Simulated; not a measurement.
**LiBr: do energies and stresses tell the same story?**

Level of theory: DFT PBE, scalar-relativistic, plane waves, PAW.

Cutoff 420 eV; k points 6×6×4 on the computed 4-atom cell (Γ-centred); Gaussian smearing, width 0.02 eV; no spin polarisation.

Relaxed cell: P6_3mc, a = 4.189 Å, b = 4.189 Å, c = 6.750 Å, α = 90.00°, β = 90.00°, γ = 120.00°, 4 atoms in the primitive cell. This wurtzite form isn't the usual stable structure of the compound.

Energies at zero smearing and pressures from the stress tensor, at volumes with shape and atoms relaxed:
| V (Å³/atom) | E − E(first) (meV/atom) | P (GPa) |
| --- | --- | --- |
| 22.570 | 0.00 | 3.268 |
| 23.340 | -13.18 | 2.248 |
| 24.109 | -21.84 | 1.379 |
| 24.879 | -26.64 | 0.639 |
| 25.648 | -28.15 | 0.008 |
| 26.417 | -26.86 | -0.532 |
| 27.187 | -23.16 | -0.993 |
| 28.213 | -15.11 | -1.506 |

Check P = −dE/dV between neighbouring volumes, and get the bulk modulus from the pressures alone.

With 1 eV/Å³ = 160.2 GPa:
```tsv
middle V (Å³/atom)	−ΔE/ΔV (GPa)	mean P (GPa)
22.955	2.744	2.758
23.724	1.802	1.814
24.494	1.000	1.009
25.263	0.315	0.324
26.033	-0.269	-0.262
26.802	-0.769	-0.763
27.700	-1.258	-1.250
```

The two differ by 0.014 GPa at most. The mean of two end pressures misses the average over a step by about ΔV² P″/12, up to 0.014 GPa here; with that taken off 0.001 GPa remains. Around V = 25.648 Å³/atom, the two neighbours give B = −V ΔP/ΔV = 25.648 × 1.171 / 1.539 = 19.5 GPa, against B0 = 19.4 GPa from the Birch–Murnaghan fit of the energies.

Wall times with 4 atoms in the input, where recorded: PBE cell relaxation, 4 s on 2 threads of Intel Xeon Platinum 8559C (Emerald Rapids); PBE fixed-volume relaxation (7 runs), 4.9 to 6.4 s each on one thread (processor not recorded); PBE single point, 33 s on one thread (processor not recorded). The times give a sense of scale, and aren't a controlled comparison. Some hosts were shared, and the program was a development build.
